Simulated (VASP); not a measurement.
La3Te4:

```xyz
14
Lattice="-4.8095 4.8095 4.8095 4.8095 -4.8095 4.8095 4.8095 4.8095 -4.8095" Properties=species:S:1:pos:R:3 pbc="T T T"
La    3.6071    0.0000    2.4047
La    2.4047    3.6071    0.0000
La    1.2024    0.0000    7.2142
La    7.2142    1.2024    0.0000
La    0.0000    2.4047    3.6071
La    0.0000    7.2142    1.2024
Te    0.7984    0.7984    0.7984
Te   -1.6064    1.6064    6.4159
Te   -0.7984    4.0111    0.7984
Te    6.4159   -1.6064    1.6064
Te    0.7984   -0.7984    4.0111
Te    3.2031    3.2031    3.2031
Te    4.0111    0.7984   -0.7984
Te    1.6064    6.4159   -1.6064
```

| Item | Value |
| --- | --- |
| Program | VASP 6.6.1 |
| Task | relaxation of cell and atoms |
| Functional | r2SCAN |
| Potentials or basis | VASP PAW PBE potentials, release 64 (La, Te) |
| Cutoff | 600 eV |
| k mesh | 6 × 6 × 6 |
| Occupations | methfessel-paxton, width 0.1 eV |
| Spin | no spin polarisation |

At the start: pressure 1.4 GPa; volume 31.79 Å³/atom.

**Question.** Where does the relaxation end?

**Answer.** Over 8 steps the energy falls by 23.3 meV/atom and the volume is 32.71 Å³/atom (+2.9 %); space group I-43d (No. 220, to 0.05 Å).

The path:
```tsv
step	energy change (eV)	largest force (eV/Å)	pressure (GPa)	volume (Å³)
1	0.0000	0.5284	1.36	445.00
2	-0.1165	0.4237	-0.89	462.66
3	-0.1168	0.4295	-0.75	461.61
4	-0.2201	0.3114	-0.50	459.57
5	-0.3217	0.0365	0.27	455.18
6	-0.3222	0.0154	0.33	454.86
7	-0.3230	0.0071	-0.31	460.65
8	-0.3258	0.0029	0.00	457.92
```

Final structure:
```
CELL_PARAMETERS angstrom
-4.85560 4.85560 4.85560
4.85560 -4.85560 4.85560
4.85560 4.85560 -4.85560
ATOMIC_POSITIONS crystal
La 0.25000 0.62500 0.37500
La 0.37500 0.25000 0.62500
La 0.75000 0.87500 0.12500
La 0.12500 0.75000 0.87500
La 0.62500 0.37500 0.25000
La 0.87500 0.12500 0.75000
Te 0.14971 0.14971 0.14971
Te 0.85029 0.50000 0.00000
Te 0.50000 0.00000 0.35029
Te 0.00000 0.85029 0.50000
Te 0.35029 0.50000 0.00000
Te 0.64971 0.64971 0.64971
Te 0.00000 0.35029 0.50000
Te 0.50000 0.00000 0.85029
```

Caveat: the PAW data sets were made with another functional, which shifts forces and pressure a little.

The r2SCAN cell relaxation behind this (14 atoms in its input) took 85 min of wall time on 4 MPI ranks of Intel Xeon Platinum 8559C (Emerald Rapids). Launch command: `mpirun -np 4 vasp_std > vasp.out`. The host was shared with other jobs, which can slow a run.
